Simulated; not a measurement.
**CaZn3 under changes of volume**

One of the cells (20.364 Å³/atom); the others are scaled copies at fixed shape and fractional positions:

```xyz
4
Lattice="4.3348 0.0000 0.0000 0.0000 4.3348 0.0000 0.0000 0.0000 4.3348" Properties=species:S:1:pos:R:3 pbc="T T T"
Zn    0.0000    2.1674    2.1674
Zn    2.1674    0.0000    2.1674
Zn    2.1674    2.1674    0.0000
Ca    0.0000    0.0000    0.0000
```

The cell comes from a database or a generator and needn't be the stable form of this composition.

| Property | Result |
| --- | --- |
| Program | unnamed code |
| Functional | PBE |
| Potentials or basis | built-in PAW |
| Cutoff | 420 eV (not typed: the program's choice for these potentials) |
| k mesh | 6 × 6 × 6 |
| Occupations | fermi-dirac, width 0.05 eV |
| Spin | no spin polarisation |

```csv
volume (Å³/atom),energy over the lowest point (meV/atom),pressure (GPa)
19.142,10.07,2.9
19.549,4.18,1.8
19.956,?,?
20.364,0.00,0.0
20.771,1.12,-0.8
21.178,4.08,-1.5
21.586,8.62,-2.1
```

What does the run at 19.956 Å³/atom give?

Energy over the lowest point 0.92 meV/atom; pressure 0.8 GPa.

Worked out: A Birch-Murnaghan fit of order 3 (a polynomial in V^(-2/3)) to the other rows has its minimum at 20.33 Å³/atom with B0 = V·E''(V) = 41 GPa and B' = 5.3. It gives 0.92 meV/atom at 19.956 Å³/atom, against the run's 0.92, and -dE/dV = 0.8 GPa, against 0.8.

Energies are extrapolated to zero smearing.

Time and hardware: 7 timed runs behind this (PBE single point; inputs of 4 atoms) took 2.4 to 2.8 s of wall time each (median 2.5 s), on 2 threads of Intel Xeon at 2.5 GHz (Skylake/Cascade Lake). Launch command: `dft run input.yaml --threads 2 --pin off --max-ram 5120MiB --backend cpu --events-out ev --progress --plain --runs-dir out`. The hosts were shared with other jobs. The program was a development build.
